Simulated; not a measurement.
A crystal relaxed with r2SCAN has space group I-42d (No. 122) and a = 8.827 Å, c = 8.790 Å.

| atom | site | x | y | z |
| --- | --- | --- | --- | --- |
| Xx | 4b | 0.0000 | 0.0000 | 0.5000 |
| La | 8d | 0.7500 | 0.1295 | 0.8750 |
| S | 16e | 0.1748 | 0.9255 | 0.1928 |

r2SCAN gives a direct gap of 2.63 eV at Γ. With HSE06 the gap is 3.12 eV and direct, at Γ. Meshes: r2SCAN 4×4×4, HSE06 2×2×2. r2SCAN's ε∞ is 6.5 along all three axes, to this precision.

Problem. Which element is Xx?
A. Sr
B. Ca
C. Ba
D. Mg

Solution. A. Xx is Sr: SrLa2S4 (I-42d) from a database structure. Sr has 8 S at 2.99–3.18 Å; La has 8 S at 2.91–3.16 Å; S has 4 La at 2.91–3.16 Å and 2 Sr at 2.99–3.18 Å.

Spin-unpolarised throughout; all numbers are computed.

Spin-orbit coupling is left out.

The meshes of the hybrids are coarse, so their gaps aren't converged to the digits shown.

For a response run the program warns that the ground state's bands aren't all converged, so ε∞ carries an extra error.

Run times: 7 timed runs behind this (inputs of 14 atoms) took 22 s to 3.4 min of wall time each (median 65 s), on one NVIDIA H100 GPU, with 2 threads of AMD EPYC 7R13 (Zen 3). The hosts were shared with other jobs. The program was a development build.
